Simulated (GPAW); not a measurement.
Runs of GPAW 26.7.0 on MnRh. Symmetry: Pm-3m, No. 221, cubic system. Conventional cell: a = 3.044 Å, b = 3.044 Å, c = 3.044 Å, α = 90.00°, β = 90.00°, γ = 90.00°. Rh (site symmetry m-3m) is surrounded by 8 Mn at 2.64 Å. Mn (site symmetry m-3m) is surrounded by 8 Rh at 2.64 Å. 

```csv
level,spin,U,spin axis theta (degrees),spin axis phi (degrees),soc after scf,pressure (GPa),moment (μB)
PBEsol+U,"collinear, ferromagnetic start",Mn d U = 3 eV,-,-,-,3.3,4.30
PBEsol+U,"collinear, ferromagnetic start",Mn d U = 1 eV,-,-,-,-5.4,4.10
PBEsol+U,"collinear, ferromagnetic start",Mn d U = 2 eV,-,-,-,-1.2,(c)
PBEsol,"collinear, ferromagnetic start, SOC",-,54.7,45,second variation,-8.6,(a)
PBEsol+U,"collinear, ferromagnetic start",Mn d U = 4 eV,-,-,-,(b),4.49
PBEsol+U,"collinear, ferromagnetic start",Mn d U = 8 eV,-,-,-,16.1,4.87
PBEsol+U,"collinear, ferromagnetic start",Mn d U = 6 eV,-,-,-,12.7,4.80
```

Alike in all rows: task band structure; potentials or basis PAW data sets generated in the run's folder for this functional, pw; cell as given; k mesh 9 × 9 × 9; cutoff (eV) 600; smearing fermi-dirac 0.05 eV.

Fill in the values left out.

(a) 4.07; (b) 7.1; (c) 4.16.

Caveats: the U is typed as a test and isn't derived for this compound (some runs); spin-orbit coupling was added after a scalar SCF, so levels and gaps hold it while energy, forces, pressure and moments don't (some runs).

Not every run made on this cell is shown here.

Wall-clock times with 2 atoms in the input: PBEsol+U band structure (6 runs), 73 to 96 s each on one thread of Intel Xeon Platinum 8488C (Sapphire Rapids); PBEsol band structure, 99 s on one thread of Intel Xeon Platinum 8259CL (Skylake/Cascade Lake). This isn't a like-for-like benchmark. The hosts were shared, so the times are rough.
